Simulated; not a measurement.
# Ga₂S₃: a ladder of calculations

Cell of run 1: an entry of the Crystallography Open Database (COD), atoms as given.

Space group Cc (No. 9); a = 11.1070, b = 6.3950, c = 7.0210 Å, β = 121.17°.

```csv
site,Wyckoff,site symmetry,x,y,z
Ga1,4a,1,0.5421,0.9023,0.1251
Ga3,4a,1,0.2003,0.9321,0.1156
S5,4a,1,0.4950,0.5861,0.9838
S7,4a,1,0.3378,0.9075,0.4999
S9,4a,1,0.6741,0.0840,0.0084
```

One atom of each set is listed; the run and its k-mesh use a cell of 10 atoms with edges of 6.41, 6.41, 7.02 Å.

Relaxed positions (PBE, cell held):

Ga1 (0.5415, 0.9028, 0.1242)
Ga3 (0.2001, 0.9322, 0.1158)
S5 (0.4923, 0.5843, 0.9804)
S7 (0.3385, 0.9012, 0.5026)
S9 (0.6770, 0.0818, 0.0098)

All runs are DFT with the program (plane waves and PAW, scalar-relativistic unless spin–orbit coupling is named, Γ-centred meshes, Fermi–Dirac smearing where given) in this cell.

Run 1: PBE, atoms as given; 420 eV, 8×8×7 k-points, smearing 0.02 eV.
Run 2: PBE, atoms relaxed; 420 eV, 8×8×7 k-points, smearing 0.02 eV.
Run 3: r2SCAN, at the relaxed atoms; 500 eV, 8×8×7 k-points, smearing 0.02 eV.
Run 4: PBE with spin–orbit coupling, at the relaxed atoms; 420 eV, 8×8×7 k-points, smearing 0.02 eV.
Run 5: LDA, at the relaxed atoms; 420 eV, 8×8×7 k-points, smearing 0.02 eV.
Run 6: PBEsol, at the relaxed atoms; 420 eV, 8×8×7 k-points, smearing 0.02 eV.

```tsv
run	Ga1 V_zz (η)	S5 V_zz (η)	S7 V_zz (η)	S9 V_zz (η)
1	-5.61 (0.38)	-14.94 (0.53)	-9.99 (0.10)	-10.12 (0.06)
2	-5.40 (0.33)	-15.42 (0.49)	-9.37 (0.11)	-9.57 (0.04)
3	-5.59 (0.33)	-15.13 (0.50)	-9.30 (0.10)	-9.45 (0.04)
4	-5.39 (0.33)	-15.43 (0.49)	-9.38 (0.11)	-9.57 (0.04)
5	-5.34 (0.34)	-15.41 (0.48)	-9.33 (0.11)	-9.53 (0.05)
6	?	?	?	?
```

V_zz in 10²¹ V/m²; 4 of the 5 sets of like atoms are followed.

(1) Estimate the row of run 6.

Results:

(1) Ga1: -5.34 (0.34); S5: -15.12 (0.49); S7: -9.22 (0.11); S9: -9.42 (0.04). It lies nearest to run 3, from whose tensors on these sites it differs by 0.26 at most (largest principal value of the difference, on Ga1). Taken one at a time, the positions of the atoms (as given or relaxed) move the tensors on these sites by up to 0.63 (largest principal value of the change, on S7), the functional (between the two that differ most) by 0.31 (S5), spin–orbit coupling by 0.01.

In runs 1, 3, 5 the atoms aren't at the calculated equilibrium (largest force 0.32, 0.33, 0.30 eV/Å).

Run times: 6 timed runs behind this (inputs of 10 atoms) took 35 s to 8 min of wall time each (median 56 s), on 4 threads of Intel Xeon Platinum 8488C (Sapphire Rapids). Launch command: `dft run input.yaml --threads 4 --pin off --max-ram 8192MiB --backend cpu --events-out ev --progress --plain --runs-dir out`. The hosts were shared with other jobs. The program was a development build.
